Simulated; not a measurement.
The system is CuO.

```
Cu O
1.0
     2.87950    0.00000    0.00000
     0.03907    2.87928    0.00000
     0.01750    0.01724    5.17634
Cu O
2 2
Direct
  0.00000 0.50000 0.00000
  0.50000 0.00000 0.50000
  0.99842 0.00167 0.74989
  0.00158 0.99833 0.25011
```

The cell comes from a database or a generator and needn't be the stable form of this composition.

Base run:

- Program: an electronic-structure code
- Functional: PBEsol
- Potentials or basis: all-electron LAPW, scalar-relativistic
- Cutoff: 447 eV
- Density cutoff: 1787 eV
- Basis error allowed: 0.001 eV/atom
- k mesh: 9 × 9 × 5
- Occupations: fermi-dirac, width 0.05 eV
- Spin: no spin polarisation

Its results: pressure -2.0 GPa; largest force 0.013 eV/Å.

Problem. The run is repeated on the same cell with these changes: functional from PBEsol to r2SCAN; basis error allowed from 0.001 eV/atom to 0.002 eV/atom. What comes out?

Solution. Pressure -0.7 GPa; largest force 0.012 eV/Å.

Caveats: the run has no spin polarisation.

Not every run made on this cell is shown here.

Wall-clock times with 4 atoms in the input: PBEsol single point, 68 s on 2 threads of Intel Xeon Platinum 8375C (Ice Lake); r2SCAN band structure, 87 s on 2 threads of Arm Neoverse V1. This isn't a like-for-like benchmark. The hosts were shared, and the program was a development build.
